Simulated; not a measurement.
## BiAu₂ (Fd-3m) under several functionals

Plane-wave DFT with scalar-relativistic PAW potentials. The same structure was relaxed (cell and atoms, symmetry kept) in separate runs at each level. No spin polarisation.

```tsv
level	cutoff (eV)	k mesh	V (Å³/atom)	a (Å)	B0 (GPa)
LDA	420	8×8×8	20.368	7.877	–
PBEsol	420	8×8×8	20.892	7.944	122
PBE+D3(BJ)	420	8×8×8	21.123	7.974	–
PBE	420	8×8×8	22.020	8.085	102
```

Task: Where does r2SCAN (500 eV, k mesh 8×8×8) fall?

Result: V (Å³/atom) 21.538, a (Å) 8.026, B0 (GPa) 111. Its volume is between those of PBE+D3(BJ) and PBE. The usual order of volumes, LDA < PBEsol < PBE, holds here (20.368, 20.892, 22.020 Å³/atom). As a rule LDA overbinds; PBEsol, built on the gradient expansion of slowly varying densities, lies between LDA and PBE; PBE's stronger gradient term for exchange weakens bonds. Adding D3 to PBE changes the volume by -4.1 %; the term is attractive, so it pulls cells in. In metals the pairwise form ignores screening by the conduction electrons, so it can pull in too far. r2SCAN lies 2.2 % under PBE in volume. B0 goes from 122.5 to 101.6 GPa as the volume grows by 5.4 %; on one curve with B' = 5.4 the volume alone, B ∝ V^(−B'), would give 92.3 GPa, and the rest of the difference is the functional's own stiffness.

Spin–orbit coupling is left out, which can shift energies with elements as heavy as these.

Timing: 23 of the runs behind this (inputs of 6 atoms) needed 6.2 to 88 s of wall time each (median 13 s), on 1 to 2 threads of various Arm Neoverse and Intel Xeon processors. For example: PBEsol single point (4 runs), 6.2 to 12 s each on 2 threads; PBE cell relaxation, 88 s on one thread. Each time covers all that its run computed. The hosts were shared, and the program was a development build.
